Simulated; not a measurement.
## A series in volume scale on TiRh

All results are calculated. Periodic Kohn-Sham DFT of a crystal at fixed atoms, scaled to volume_scale times the given cell; pressure positive in compression, energy less spherical unpolarised free atoms, largest_vzz the field gradient of largest size among the nuclei.

The cell before it is scaled or strained (space group P4/mmm, No. 123):
```
cell vectors (Å)
   2.9880     0.0000     0.0000
   0.0000     2.9880     0.0000
   0.0000     0.0000     3.3500
atoms (fractions of the cell vectors)
Ti  0.50000  0.50000  0.50000
Rh  0.00000  0.00000  0.00000
```

Settings of every row: method frozen-core PAW; functional PBE; relativity scalar; k mesh 14x14x12; filling fermi-dirac; smearing width 0.05 eV; wave cutoff 420 eV; paw set soft_2.

Atom start moment: 0 on all atoms.

Limits: field gradient without spin-orbit coupling on heavy atoms; no gap: field gradients move with the k mesh.

```csv
row,volume scale,V (Å³/atom),pressure (GPa),largest V_zz (1e21 V/m^2)
1,0.9405,14.065,13.932,2.532
2,0.97,14.506,?,?
3,1,14.955,0.51,1.915
4,1.03,15.403,-4.787,1.675
5,1.06,15.852,-9.286,1.454
```

Question: what pressure should row 2 give?

Worked fit of pressure. Take u = (V_r/V)^(2/3) − 1 with V_r = 15.179 Å³ an atom, which is twice the finite (Eulerian) strain; such expansions in the strain, on which the Birch-Murnaghan equation of state is built, carry the rest volume and the bulk modulus. The shown rows have u = 0.05213, 0.00996, -0.00972, -0.02851. Least squares give pressure = −2.2476 + 269.287 × u + 787.95 × u² GPa; a straight line predicts inner rows, each left out in turn, worse (root mean square 0.78 against 0.0075 GPa). The rows lie off it by 0.000, -0.003, 0.004, -0.001. The pressure vanishes at u = 0.0082, or V = 15 Å³ an atom, and there the bulk modulus at fixed shape and fractions is B = −V dP/dV = (2/3)(1 + u) dP/du = 190 GPa. Letting shape and atoms relax would as a rule lower it, by much in layered, chain or molecular crystals. The withheld row has u = 0.0307, so the fit gives −2.2476 + 269.287 × (0.0307) + 787.95 × (0.0307)² = 6.762 GPa.

The calculation gave 6.74 GPa. The fit lies 0.022 GPa (0.095 % of the column's range) above it; its largest miss of a shown row is 0.004 GPa.

The other values of row 2: largest V_zz 2.203 1e21 V/m^2.

Timing: 5 timed runs behind this (inputs of 2 atoms) needed 4.5 to 15 s of wall time each (median 5.5 s), on one thread (processor not recorded). The program was a development build.
